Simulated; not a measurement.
Sn: the effect of functional

Sn:

```
Sn
1.0
    -1.69129    1.73930    2.29061
     1.69129   -1.73930    2.29061
     1.69129    1.73930   -2.29061
Sn
1
Direct
  0.00000 0.00000 0.00000
```

This isn't the form of Sn at room conditions, which is tetragonal (white tin).

The cell isn't the ideal one: volume scaled by 0.94.

Alike in all runs:

| Quantity | Value |
| --- | --- |
| Program | unnamed code |
| Task | single point |
| Potentials or basis | all-electron LAPW, scalar-relativistic |
| Cutoff | 164 eV (chosen from the basis error) |
| Basis error allowed | 0.001 eV/atom |
| k mesh | 11 × 11 × 11 |
| Occupations | fermi-dirac, width 0.05 eV |
| Spin | no spin polarisation |

Task: One run gave: pressure -0.8 GPa. Which functional did it use?
A. r2SCAN
B. PBEsol
C. LDA

Result: B.

```csv
functional,pressure (GPa)
LDA,-2.2
PBEsol,-0.8
r2SCAN,0.9
```

Wall time of the runs: PBEsol single point, 33 s; r2SCAN single point, 39 s; LDA single point, 43 s. They ran on one thread of Intel Xeon at 2.5 GHz (Skylake/Cascade Lake). This isn't a like-for-like benchmark. The hosts were shared with other jobs. The program was a development build.
